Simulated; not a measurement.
## GaSe: computed properties

Computed with DFT PBE+D3(BJ), scalar-relativistic, plane waves, PAW.

Cutoff 420 eV; k points 12×12×12 on the computed 4-atom cell (Γ-centred); Gaussian smearing, width 0.02 eV; no spin polarisation.

The structure is relaxed at this level of theory with its symmetry kept.

```xyz
4
Lattice="1.8861 1.0890 7.9355 -1.8861 1.0890 7.9355 0.0000 -2.1779 7.9355" Properties=species:S:1:pos:R:3 pbc="T T T"
Ga    0.0000    0.0000   22.5802
Ga    0.0000    0.0000    1.2173
Se    0.0000    0.0000    5.5343
Se    0.0000    0.0000   10.3298
```

Question: Kohn–Sham band gap?

Answer: 0.81 eV, direct at T.

Question: Löwdin character of the top 1 eV of the valence band?

Answer: Se 4p 68 %, Ga 4p 21 %.

Question: Löwdin character of the lowest 1 eV of the conduction band?

Answer: Ga 4p 35 %, Se 4p 31 %, Ga 4s 21 %, unprojected 7 %.

Question: Electron masses at the edge by Cartesian direction of the computed cell, whose vectors are (1.886, 1.089, 7.935), (-1.886, 1.089, 7.935), (0.000, -2.178, 7.935) Å (m_e; degenerate bands sorted by energy; no spin-orbit coupling)?

Answer: x: 0.12; y: 0.12; z: 0.094.

Question: Hole masses at the edge by Cartesian direction of the computed cell, whose vectors are (1.886, 1.089, 7.935), (-1.886, 1.089, 7.935), (0.000, -2.178, 7.935) Å (m_e; degenerate bands sorted by energy; no spin-orbit coupling)?

Answer: x: 1.4; y: 1.4; z: 0.080.

Question: Bader charges (e)?

Answer: Ga (1 in the cell) 0.67, Ga (1 in the cell) 0.67, Se (1 in the cell) -0.67, Se (1 in the cell) -0.67.

Cost: 3 of the runs behind this (inputs of 4 atoms) needed 55 s to 4.8 min of wall time each, on one thread of Arm Neoverse V2. Of these: PBE+D3(BJ) single point, 4.8 min. Launch command: `dft run input.yaml --threads 1 --pin off --max-ram 2560MiB --backend cpu --events-out ev --progress --plain --runs-dir out`. The hosts were shared with other jobs. The program was a development build.
